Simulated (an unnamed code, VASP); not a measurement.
Two plane-wave programs on CoPtO2

```
Co Pt O
1.0
     1.40548    0.81145    5.90784
    -1.40548    0.81145    5.90784
     0.00000   -1.62291    5.90784
Co Pt O
1 1 2
Direct
  0.50000 0.50000 0.50000
  0.00000 0.00000 0.00000
  0.88784 0.88784 0.88784
  0.11216 0.11216 0.11216
```

Alike in both runs: task relaxation of shape and atoms at fixed volume; functional PBE; k mesh 14 × 14 × 14; occupations gaussian, width 0.05 eV; no spin polarisation.

|  | VASP | unnamed code |
| --- | --- | --- |
| version | VASP 6.6.1 | unnamed code |
| potentials or method | VASP PAW PBE potentials, release 64 (Co, Pt, O) | scalar-relativistic, plane waves, PAW |
| plane-wave cutoff (eV) | 600 | 420 |
| valence electrons in the cell | 31 | 47 |

|  | VASP | unnamed code | unnamed code less VASP |
| --- | --- | --- | --- |
| gap on the k mesh at the Fermi level, each at its own relaxed structure (eV) | none | none | - |
| relaxed volume (Å³/atom) | 10.11 | 10.11 | 0.000 |
| relaxed cell length with the largest relative difference (Å) | 6.151 | 6.145 | -0.0058 |

A gap of «none» marks a metal or a gap that the smearing closes. The two sets of potentials don't hold the same shells in valence.

Caveats: an odd number of electrons without spin polarisation forces a metal; a magnetic or distorted state may lie lower; the run has no spin polarisation; semilocal functionals often make such compounds metallic where correlation or magnetic order opens a gap, which also shifts bond lengths. The runs have no spin-orbit coupling, so splittings on Pt are missing. Spin polarisation is off, so any magnetic state and its effect on volume and gap are missing.

Time and hardware:

- unnamed code: 66 s of wall time on 1 thread of an AMD EPYC 7R43 (Zen 3), started by `dft run input.yaml --threads 1 --pin off --max-ram 2560MiB --backend cpu --events-out ev --progress --plain --runs-dir out`.

Each time is that of a single run on a host shared with other jobs, which can slow it. The unnamed code's time covers its whole relaxation, of 4 steps. The unnamed code was a development build. These times show the scale of the cost.
